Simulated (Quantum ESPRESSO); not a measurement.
# MoPt (P-6m2) in Quantum ESPRESSO: notebook

The runs below take MoPt through single point, equation of state, with r2SCAN.

Everything below comes from runs of Quantum ESPRESSO 7.5. Logs are shortened: lines on timing, memory, paths and dates and some standing lists are left out, and cuts for length are marked.

**1. The structure**

It takes space group P-6m2 (No. 187, hexagonal). The conventional cell has a = 2.821 Å, b = 2.821 Å, c = 4.527 Å, α = 90.00°, β = 90.00°, γ = 120.00°. Pt (site symmetry -6m2) is surrounded by 6 Mo at 2.79 Å and 6 Pt at 2.82 Å. Mo (site symmetry -6m2) is surrounded by 6 Pt at 2.79 Å and 6 Mo at 2.82 Å.

The cell comes from a database or a generator and needn't be the stable form of this composition.

**2. Single point, r2SCAN, 14.67 Å³/atom**

File pw.in:

```
&CONTROL
  calculation = 'scf'
  prefix = 'pwscf'
  outdir = './tmp'
  pseudo_dir = './pseudo'
  tprnfor = .true.
  tstress = .true.
  disk_io = 'nowf'
/
&SYSTEM
  ibrav = 0
  nat = 2
  ntyp = 2
  ecutwfc = 70
  nbnd = 24
  input_dft = 'r2scan'
  occupations = 'smearing'
  smearing = 'fd'
  degauss = 0.00367493
  nosym = .true.
  nr1 = 36
  nr2 = 36
  nr3 = 48
/
&ELECTRONS
  conv_thr = 1d-08
  electron_maxstep = 120
  mixing_beta = 0.5
/
ATOMIC_SPECIES
Pt   195.0840 Pt_ONCV_PBE-1.2.upf
Mo    95.9500 Mo_ONCV_PBE-1.2.upf
CELL_PARAMETERS angstrom
   2.7638774491    0.0000000000    0.0000000000
  -1.3819387245    2.3935880838    0.0000000000
   0.0000000000    0.0000000000    4.4346725177
ATOMIC_POSITIONS crystal
Pt     0.3333333333    0.6666666667    0.5000000000
Mo     0.6666666667    0.3333333333    0.0000000000
K_POINTS automatic
7 7 4 0 0 0
```

Potentials or basis: SG15 PBE 1.2.

On the command line:

```sh
OMP_NUM_THREADS=1 mpirun -n 2 pw.x -nk 2 -in pw.in > pw.out
```

pw.out:

```text
This program is part of the open-source Quantum ESPRESSO suite
     for quantum simulation of materials; please cite
         "P. Giannozzi et al., J. Phys.:Condens. Matter 21 395502 (2009);
         "P. Giannozzi et al., J. Phys.:Condens. Matter 29 465901 (2017);
         "P. Giannozzi et al., J. Chem. Phys. 152 154105 (2020);
     in publications or presentations arising from this work. More details at

     IMPORTANT: XC functional enforced from input :
     Exchange-correlation= R2SCAN
                           (   0   0   0   0   0 497 498)
     Any further DFT definition will be discarded
     Please, verify this is what you really want

     K-points division:     npool     =       2
     Subspace diagonalization in iterative solution of the eigenvalue problem:
     a serial algorithm will be used

     G-vector sticks info
     --------------------
     sticks:   dense  smooth     PW     G-vecs:    dense   smooth      PW
     Sum         517     517    163                15633    15633    2827

     Using Slab Decomposition

     bravais-lattice index     =            0
     lattice parameter (alat)  =       5.2230  a.u.
     unit-cell volume          =     197.9823 (a.u.)^3
     number of atoms/cell      =            2
     number of atomic types    =            2
     number of electrons       =        32.00
     number of Kohn-Sham states=           24
     kinetic-energy cutoff     =      70.0000  Ry
     charge density cutoff     =     280.0000  Ry
     scf convergence threshold =      1.0E-08
     mixing beta               =       0.5000
     number of iterations used =            8  plain     mixing
     Exchange-correlation= R2SCAN
                           (   0   0   0   0   0 497 498)

     celldm(1)=   5.222971  celldm(2)=   0.000000  celldm(3)=   0.000000
     celldm(4)=   0.000000  celldm(5)=   0.000000  celldm(6)=   0.000000

     crystal axes: (cart. coord. in units of alat)
               a(1) = (   1.000000   0.000000   0.000000 )
               a(2) = (  -0.500000   0.866025   0.000000 )
               a(3) = (   0.000000   0.000000   1.604511 )

     reciprocal axes: (cart. coord. in units 2 pi/alat)
               b(1) = (  1.000000  0.577350 -0.000000 )
               b(2) = (  0.000000  1.154701  0.000000 )
               b(3) = (  0.000000 -0.000000  0.623243 )

     PseudoPot. # 1 for Pt read from file:
     Pt_ONCV_PBE-1.2.upf
     Pseudo is Norm-conserving, Zval = 18.0
     Generated using ONCVPSP code by D. R. Hamann
     Using radial grid of  602 points,  8 beta functions with:
                l(1) =   0
                l(2) =   0
                l(3) =   1
                l(4) =   1
                l(5) =   2
                l(6) =   2
                l(7) =   3
                l(8) =   3

     PseudoPot. # 2 for Mo read from file:
     Mo_ONCV_PBE-1.2.upf
     Pseudo is Norm-conserving, Zval = 14.0
     Generated using ONCVPSP code by D. R. Hamann
     Using radial grid of  602 points,  6 beta functions with:
                l(1) =   0
                l(2) =   0
                l(3) =   1
                l(4) =   1
                l(5) =   2
                l(6) =   2

     atomic species   valence    mass     pseudopotential
     Pt               18.00   195.08400     Pt( 1.00)
     Mo               14.00    95.95000     Mo( 1.00)

     No symmetry found

   Cartesian axes

     site n.     atom                  positions (alat units)
         1        Pt     tau(   1) = (  -0.0000000   0.5773503   0.8022556  )
         2        Mo     tau(   2) = (   0.5000000   0.2886751   0.0000000  )

     number of k points=    99  Fermi-Dirac smearing, width (Ry)=  0.0037
                       cart. coord. in units 2pi/alat
        k(    1) = (   0.0000000   0.0000000   0.0000000), wk =   0.0102041
        k(    2) = (   0.0000000   0.0000000   0.1558107), wk =   0.0204082
        k(    3) = (   0.0000000   0.0000000  -0.3116214), wk =   0.0102041
        k(    4) = (   0.0000000   0.1649572   0.0000000), wk =   0.0204082
        k(    5) = (   0.0000000   0.1649572   0.1558107), wk =   0.0204082
        k(    6) = (   0.0000000   0.1649572  -0.3116214), wk =   0.0204082
[... 91 lines left out ...]
        k(   98) = (   0.4285714   0.0824786  -0.3116214), wk =   0.0204082
        k(   99) = (   0.4285714   0.0824786  -0.1558107), wk =   0.0204082

     Dense  grid:    15633 G-vectors     FFT dimensions: (  36,  36,  48)

     WARNING: libxc functional with ID  497 depends
      on external parameters: check the user_guide of
      QE if you need to modify them or to check their
      default values.

     WARNING: libxc functional with ID  498 depends
      on external parameters: check the user_guide of
      QE if you need to modify them or to check their
      default values.

     Initial potential from superposition of free atoms

     starting charge      31.8824, renormalised to      32.0000
[... 126 lines left out ...]

   -78.5053 -39.9089 -31.6601 -31.3427 -31.2850 -13.1410 -12.5295 -12.3310
    14.6842  17.3150  18.9426  19.6187  19.9048  20.4873  20.7955  22.3877
    23.2716  23.8358  26.0874  26.9627  35.6525  38.5417  40.4402  41.3186

          k = 0.0000 0.1650-0.3116 (  1954 PWs)   bands (ev):

   -78.5053 -39.9107 -31.6543 -31.3431 -31.2849 -13.1605 -12.5283 -12.3317
    15.3812  17.8905  18.5092  19.1924  19.7418  19.8472  20.7544  22.0081
    23.9871  24.2754  25.7755  25.9555  37.9190  38.7243  40.7503  41.0306

          k = 0.0000 0.1650-0.1558 (  1940 PWs)   bands (ev):

   -78.5053 -39.9089 -31.6601 -31.3427 -31.2850 -13.1410 -12.5295 -12.3310
    14.6842  17.3150  18.9426  19.6187  19.9048  20.4873  20.7955  22.3877
    23.2716  23.8358  26.0874  26.9627  35.6525  38.5417  40.4402  41.3187

          k = 0.0000 0.3299 0.0000 (  1952 PWs)   bands (ev):

   -78.4947 -39.8200 -31.6412 -31.5113 -31.3270 -13.0869 -13.0471 -12.4575
    15.8366  17.4301  18.3420  19.0714  20.1628  21.2144  21.5114  21.8512
    23.8189  25.5030  26.3579  31.8015  32.6155  35.9268  39.1510  39.3587

          k = 0.0000 0.3299 0.1558 (  1957 PWs)   bands (ev):

   -78.4947 -39.8207 -31.6385 -31.5124 -31.3270 -13.0850 -13.0521 -12.4587
    16.0136  17.5699  18.2409  19.1900  20.3913  20.4594  21.4617  22.4412
    24.0593  25.3125  26.1305  28.5437  34.8452  37.5611  39.6972  40.4983

          k = 0.0000 0.3299-0.3116 (  1972 PWs)   bands (ev):

   -78.4947 -39.8215 -31.6357 -31.5135 -31.3269 -13.0783 -13.0618 -12.4600
    16.3591  17.3755  18.1418  19.6005  19.9435  20.7336  21.2935  22.5494
    25.1912  25.4277  25.7581  25.8476  36.3355  38.7329  39.7100  40.5857

          k = 0.0000 0.3299-0.1558 (  1957 PWs)   bands (ev):

   -78.4947 -39.8207 -31.6385 -31.5124 -31.3270 -13.0850 -13.0521 -12.4587
    16.0136  17.5699  18.2408  19.1900  20.3913  20.4594  21.4617  22.4412
    24.0593  25.3125  26.1305  28.5437  34.8452  37.5611  39.6972  40.4983

          k = 0.0000 0.4949 0.0000 (  1958 PWs)   bands (ev):

   -78.4861 -39.7492 -31.6445 -31.6214 -31.3605 -13.5125 -12.9866 -12.5573
    16.1869  17.2916  17.5428  19.7602  20.6180  21.3465  21.6589  23.0329
    26.2349  26.4079  27.6368  31.0254  32.8733  34.5090  36.3246  37.7504
[... 477 lines left out ...]
   -78.4880 -39.7650 -31.6258 -31.5835 -31.3856 -13.3155 -13.0001 -12.6503
    16.8460  17.6634  17.7943  19.0167  19.5446  21.5653  21.6897  23.2491
    24.2238  25.9921  27.3720  32.7205  33.3287  34.2548  35.7577  38.8955

          k = 0.4286-0.0825 0.1558 (  1967 PWs)   bands (ev):

   -78.4880 -39.7651 -31.6250 -31.5848 -31.3857 -13.3105 -13.0000 -12.6510
    16.7164  17.6162  17.9562  19.1351  19.8500  20.8062  22.5362  23.1368
    24.3157  25.2825  27.6595  29.9055  33.4034  36.6139  37.4807  39.1772

          k = 0.4286-0.0825-0.3116 (  1962 PWs)   bands (ev):

   -78.4880 -39.7652 -31.6241 -31.5862 -31.3858 -13.3052 -13.0001 -12.6518
    16.8429  17.1925  18.1230  19.6502  19.8563  20.5870  22.6505  22.8901
    24.6875  26.1250  26.2612  28.3034  34.3626  37.7176  38.5897  40.0640

          k = 0.4286-0.0825-0.1558 (  1967 PWs)   bands (ev):

   -78.4880 -39.7651 -31.6250 -31.5848 -31.3857 -13.3105 -13.0000 -12.6510
    16.7164  17.6162  17.9562  19.1351  19.8500  20.8062  22.5362  23.1368
    24.3157  25.2825  27.6595  29.9055  33.4034  36.6139  37.4806  39.1772

          k = 0.4286 0.0825 0.0000 (  1955 PWs)   bands (ev):

   -78.4880 -39.7650 -31.6258 -31.5835 -31.3856 -13.3155 -13.0001 -12.6503
    16.8460  17.6634  17.7943  19.0167  19.5446  21.5653  21.6897  23.2491
    24.2238  25.9921  27.3720  32.7205  33.3287  34.2548  35.7577  38.8955

          k = 0.4286 0.0825 0.1558 (  1967 PWs)   bands (ev):

   -78.4880 -39.7651 -31.6250 -31.5848 -31.3857 -13.3105 -13.0000 -12.6510
    16.7164  17.6162  17.9562  19.1351  19.8500  20.8062  22.5362  23.1368
    24.3157  25.2825  27.6595  29.9055  33.4034  36.6139  37.4806  39.1772

          k = 0.4286 0.0825-0.3116 (  1962 PWs)   bands (ev):

   -78.4880 -39.7652 -31.6241 -31.5862 -31.3858 -13.3052 -13.0001 -12.6518
    16.8429  17.1925  18.1230  19.6502  19.8563  20.5870  22.6505  22.8901
    24.6875  26.1250  26.2612  28.3034  34.3626  37.7176  38.5897  40.0640

          k = 0.4286 0.0825-0.1558 (  1967 PWs)   bands (ev):

   -78.4880 -39.7651 -31.6250 -31.5848 -31.3857 -13.3105 -13.0000 -12.6510
    16.7164  17.6162  17.9562  19.1351  19.8500  20.8062  22.5362  23.1368
    24.3157  25.2825  27.6595  29.9055  33.4034  36.6139  37.4807  39.1772

     the Fermi energy is    23.7072 ev

!    total energy              =    -379.78699364 Ry
     estimated scf accuracy    <          1.5E-09 Ry
     smearing contrib. (-TS)   =      -0.00039371 Ry
     internal energy E=F+TS    =    -379.78659993 Ry

     The total energy is F=E-TS. E is the sum of the following terms:
     one-electron contribution =     -77.94785702 Ry
     hartree contribution      =      58.75586908 Ry
     xc contribution           =     -38.97785051 Ry
     ewald contribution        =    -321.61676149 Ry

     convergence has been achieved in  14 iterations

     Forces acting on atoms (cartesian axes, Ry/au):

     atom    1 type  1   force =     0.00000004   -0.00000045   -0.00000194
     atom    2 type  2   force =    -0.00000004    0.00000045    0.00000194

     Total force =     0.000003     Total SCF correction =     0.000031
     SCF correction compared to forces is large: reduce conv_thr to get better values

     Computing stress (Cartesian axis) and pressure

          total   stress  (Ry/bohr**3)                   (kbar)     P=      115.97
   0.00084352  -0.00000000  -0.00000000          124.09       -0.00       -0.00
  -0.00000000   0.00084352   0.00000000           -0.00      124.09        0.00
  -0.00000000   0.00000000   0.00067805           -0.00        0.00       99.74

=------------------------------------------------------------------------------=
   JOB DONE.
=------------------------------------------------------------------------------=
```

It took 2.7 min on 2 MPI ranks of Arm Neoverse V2, shared host; peak memory 0.2 GiB.

What came out:

```yaml
Free_energy: -5167.2653 eV
Pressure: 11.6 GPa
Band_gap_on_the_k_mesh: none (metal or under the smearing width)
```

Caveat: the k mesh is coarse (spacing up to 0.38 Å⁻¹), so the values aren't converged; the potentials were made for another functional, which shifts forces and pressure.

**3. Single point, r2SCAN, 14.98 Å³/atom**

Changes to pw.in since step 2:

```diff
@@ -33,5 +33,5 @@
 CELL_PARAMETERS angstrom
-   2.7638774491    0.0000000000    0.0000000000
-  -1.3819387245    2.3935880838    0.0000000000
-   0.0000000000    0.0000000000    4.4346725177
+   2.7833420161    0.0000000000    0.0000000000
+  -1.3916710080    2.4104448933    0.0000000000
+   0.0000000000    0.0000000000    4.4659036349
 ATOMIC_POSITIONS crystal
```

Potentials or basis: SG15 PBE 1.2.

On the command line:

```sh
OMP_NUM_THREADS=1 mpirun -n 2 pw.x -nk 2 -in pw.in > pw.out
```

It took 2.6 min on 2 MPI ranks of Arm Neoverse V2, shared host; peak memory 0.22 GiB.

The run converged. Its results:

```
Free energy            : -5167.2971 eV
Pressure               : 4.7 GPa
Band gap on the k mesh : none (metal or under the smearing width)
```

Caveat: the k mesh is coarse (spacing up to 0.37 Å⁻¹), so the values aren't converged; the potentials were made for another functional, which shifts forces and pressure.

**4. Single point, r2SCAN, 15.29 Å³/atom**

Changes to pw.in since step 3:

```diff
@@ -33,5 +33,5 @@
 CELL_PARAMETERS angstrom
-   2.7833420161    0.0000000000    0.0000000000
-  -1.3916710080    2.4104448933    0.0000000000
-   0.0000000000    0.0000000000    4.4659036349
+   2.8025380848    0.0000000000    0.0000000000
+  -1.4012690424    2.4270691765    0.0000000000
+   0.0000000000    0.0000000000    4.4967039436
 ATOMIC_POSITIONS crystal
```

On the command line:

```sh
OMP_NUM_THREADS=1 mpirun -n 2 pw.x -nk 2 -in pw.in > pw.out
```

Run time: 2.6 min. Hardware: 2 MPI ranks of Arm Neoverse V2, shared host; peak memory 0.22 GiB.

The run converged. Its results:

```yaml
Free_energy: -5167.3034 eV
Pressure: -1.5 GPa
Band_gap_on_the_k_mesh: none (metal or under the smearing width)
```

Caveat: the k mesh is coarse (spacing up to 0.37 Å⁻¹), so the values aren't converged; the potentials were made for another functional, which shifts forces and pressure.

**5. Single point, r2SCAN, 15.61 Å³/atom**

Changes to pw.in since step 4:

```diff
@@ -33,5 +33,5 @@
 CELL_PARAMETERS angstrom
-   2.8025380848    0.0000000000    0.0000000000
-  -1.4012690424    2.4270691765    0.0000000000
-   0.0000000000    0.0000000000    4.4967039436
+   2.8214747274    0.0000000000    0.0000000000
+  -1.4107373637    2.4434687900    0.0000000000
+   0.0000000000    0.0000000000    4.5270880000
 ATOMIC_POSITIONS crystal
```

On the command line:

```sh
OMP_NUM_THREADS=1 mpirun -n 2 pw.x -nk 2 -in pw.in > pw.out
```

Wall time 2.7 min (2 MPI ranks of Arm Neoverse V2, shared host); peak memory 0.22 GiB.

Results (log left out):

```
Free energy            : -5167.2870 eV
Pressure               : -7.0 GPa
Band gap on the k mesh : none (metal or under the smearing width)
```

Caveat: the k mesh is coarse (spacing up to 0.37 Å⁻¹), so the values aren't converged; the potentials were made for another functional, which shifts forces and pressure.

**6. Single point, r2SCAN, 15.92 Å³/atom**

Changes to pw.in since step 5:

```diff
@@ -33,5 +33,5 @@
 CELL_PARAMETERS angstrom
-   2.8214747274    0.0000000000    0.0000000000
-  -1.4107373637    2.4434687900    0.0000000000
-   0.0000000000    0.0000000000    4.5270880000
+   2.8401605351    0.0000000000    0.0000000000
+  -1.4200802675    2.4596511741    0.0000000000
+   0.0000000000    0.0000000000    4.5570695890
 ATOMIC_POSITIONS crystal
```

Potentials or basis: SG15 PBE 1.2.

On the command line:

```sh
OMP_NUM_THREADS=1 mpirun -n 2 pw.x -nk 2 -in pw.in > pw.out
```

Wall time 2.8 min (2 MPI ranks of Arm Neoverse V2, shared host); peak memory 0.22 GiB.

Results (log left out):

```
Free energy            : -5167.2505 eV
Pressure               : -11.9 GPa
Band gap on the k mesh : none (metal or under the smearing width)
```

Caveat: the k mesh is coarse (spacing up to 0.36 Å⁻¹), so the values aren't converged; the potentials were made for another functional, which shifts forces and pressure.

**7. Single point, r2SCAN, 16.23 Å³/atom**

Changes to pw.in since step 6:

```diff
@@ -33,5 +33,5 @@
 CELL_PARAMETERS angstrom
-   2.8401605351    0.0000000000    0.0000000000
-  -1.4200802675    2.4596511741    0.0000000000
-   0.0000000000    0.0000000000    4.5570695890
+   2.8586036527    0.0000000000    0.0000000000
+  -1.4293018264    2.4756233825    0.0000000000
+   0.0000000000    0.0000000000    4.5866617791
 ATOMIC_POSITIONS crystal
```

On the command line:

```sh
OMP_NUM_THREADS=1 mpirun -n 2 pw.x -nk 2 -in pw.in > pw.out
```

Run time: 2.8 min. Hardware: 2 MPI ranks of Arm Neoverse V2, shared host; peak memory 0.22 GiB.

Results (log left out):

* Free energy: -5167.1962 eV
* Pressure: -16.2 GPa
* Band gap on the k mesh: none (metal or under the smearing width)

Caveat: the k mesh is coarse (spacing up to 0.36 Å⁻¹), so the values aren't converged; the potentials were made for another functional, which shifts forces and pressure.

**8. Single point, r2SCAN, 16.54 Å³/atom**

Changes to pw.in since step 7:

```diff
@@ -33,5 +33,5 @@
 CELL_PARAMETERS angstrom
-   2.8586036527    0.0000000000    0.0000000000
-  -1.4293018264    2.4756233825    0.0000000000
-   0.0000000000    0.0000000000    4.5866617791
+   2.8768118102    0.0000000000    0.0000000000
+  -1.4384059051    2.4913921095    0.0000000000
+   0.0000000000    0.0000000000    4.6158769730
 ATOMIC_POSITIONS crystal
```

On the command line:

```sh
OMP_NUM_THREADS=1 mpirun -n 2 pw.x -nk 2 -in pw.in > pw.out
```

Run time: 2.9 min. Hardware: 2 MPI ranks of Arm Neoverse V2, shared host; peak memory 0.22 GiB.

The run converged. Its results:

```yaml
Free_energy: -5167.1260 eV
Pressure: -20.0 GPa
Band_gap_on_the_k_mesh: none (metal or under the smearing width)
```

Caveat: the k mesh is coarse (spacing up to 0.36 Å⁻¹), so the values aren't converged; the potentials were made for another functional, which shifts forces and pressure.

**9. Equation of state, r2SCAN**

Potentials or basis: SG15 PBE 1.2.

This step only gathers the single runs of the series.

What came out:

```yaml
Equilibrium_volume: 15.22 Å³/atom
Bulk_modulus_at_fixed_shape_and_positions: 292 GPa
Pressure_derivative_of_the_bulk_modulus: 4.8
```

Energy against volume, from the lowest point:
```csv
volume (Å³/atom),energy (meV/atom)
14.669,19.06
14.981,3.15
15.293,0.00
15.605,8.18
15.917,26.44
16.230,53.61
16.542,88.69
```

Caveat: the k mesh is coarse (spacing up to 0.37 Å⁻¹), so the values aren't converged; the potentials were made for another functional, which shifts forces and pressure; the cell was scaled at fixed shape and fractional positions, which overstates the stiffness of a crystal with free parameters, most of all of layers and chains. Spin-orbit coupling is left out, which matters for the levels of Pt.

**10. For comparison**

An earlier run on the cell as given: functional PBEsol; potentials or basis GBRV 1.5 PBEsol; cutoff 612 eV; density cutoff 4898 eV; k mesh 11 × 11 × 6; occupations fermi-dirac, width 0.05 eV; no spin polarisation.

- Pressure: -11.9 GPa
- Band gap on the k mesh: none (metal or under the smearing width)
